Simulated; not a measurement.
# Ca3GeN, before and after

A trial structure of Ca3GeN was built thus: random cell by space group and Wyckoff sites (P4mm, No. 99). Lengths were set from tabulated atomic sizes, so they are only a guess.

start.cif

```cif
data_structure
_symmetry_space_group_name_H-M 'P4mm'
_symmetry_Int_Tables_number 99
_cell_length_a 4.8809
_cell_length_b 4.8809
_cell_length_c 5.0550
_cell_angle_alpha 90.000
_cell_angle_beta 90.000
_cell_angle_gamma 90.000
_cell_volume 120.43
loop_
_atom_site_label
_atom_site_type_symbol
_atom_site_symmetry_multiplicity
_atom_site_Wyckoff_symbol
_atom_site_fract_x
_atom_site_fract_y
_atom_site_fract_z
_atom_site_occupancy
Ca1 Ca 1 a 0.00000 0.00000 0.57936 1
Ca2 Ca 2 c 0.00000 0.50000 0.82326 1
Ge1 Ge 1 a 0.00000 0.00000 0.03602 1
N1 N 1 b 0.50000 0.50000 0.23270 1
```

Theory: DFT PBE, scalar-relativistic, plane waves, PAW. Cutoff 420 eV, Gaussian smearing, Γ-centred meshes. Cell and atoms relax first on a coarse mesh and then on a finer one. In between, the cell is made exact in the group found at 0.06 Å. In metals the finer mesh still leaves noise of several meV/atom or more. The steps can't lower the symmetry of their start. No spin polarisation.

end.cif

```cif
data_structure
_symmetry_space_group_name_H-M 'P4mm'
_symmetry_Int_Tables_number 99
_cell_length_a 4.4717
_cell_length_b 4.4717
_cell_length_c 7.6224
_cell_angle_alpha 90.000
_cell_angle_beta 90.000
_cell_angle_gamma 90.000
_cell_volume 152.42
loop_
_atom_site_label
_atom_site_type_symbol
_atom_site_symmetry_multiplicity
_atom_site_Wyckoff_symbol
_atom_site_fract_x
_atom_site_fract_y
_atom_site_fract_z
_atom_site_occupancy
Ca1 Ca 1 a 0.00000 0.00000 0.43044 1
Ca2 Ca 2 c 0.00000 0.50000 0.05008 1
Ge1 Ge 1 a 0.00000 0.00000 0.78946 1
N1 N 1 b 0.50000 0.50000 0.17453 1
```

The symmetry stays P4mm (No. 99). The volume per atom grows by 26.6 %, from 24.1 to 30.5 Å³. The shortest distance goes from 2.31 Å (Ca–Ge) to 2.43 Å (Ca–N). The ratio c/a of the conventional cell changes by a factor of 1.65. The energy falls by about 1.5 eV/atom (the start's value is from the coarse mesh). The end is written in a standard setting, so origin, axes and order of atoms can differ from the start's.

- Volume per atom: 30.48 Å³
- Density: 2.25 g/cm³
- Energy over the elements: +0.05 eV/atom
- Gap on the 8×8×6 mesh of the 5-atom cell: 0 eV (a metal)

Formation energies are uncorrected and refer to the elements' standard structures at the same level (N₂ as a molecule). A positive value: parting into the elements would lower its energy.

The last run used Gaussian smearing of 0.10 eV. The cell is a metal run without spin; a magnetic state may lie lower. A structure relaxed within its symmetry needn't be a true minimum. In all, the 3 runs took 2.5 min on 1 thread of AMD EPYC 9R45 96-Core Processor (Zen 5), with other jobs on the host. Another cell of Ca3GeN relaxed alike, in Pm-3m (a cell as deposited in COD), lies 0.78 eV/atom lower, so this cell isn't the stable form at this level.
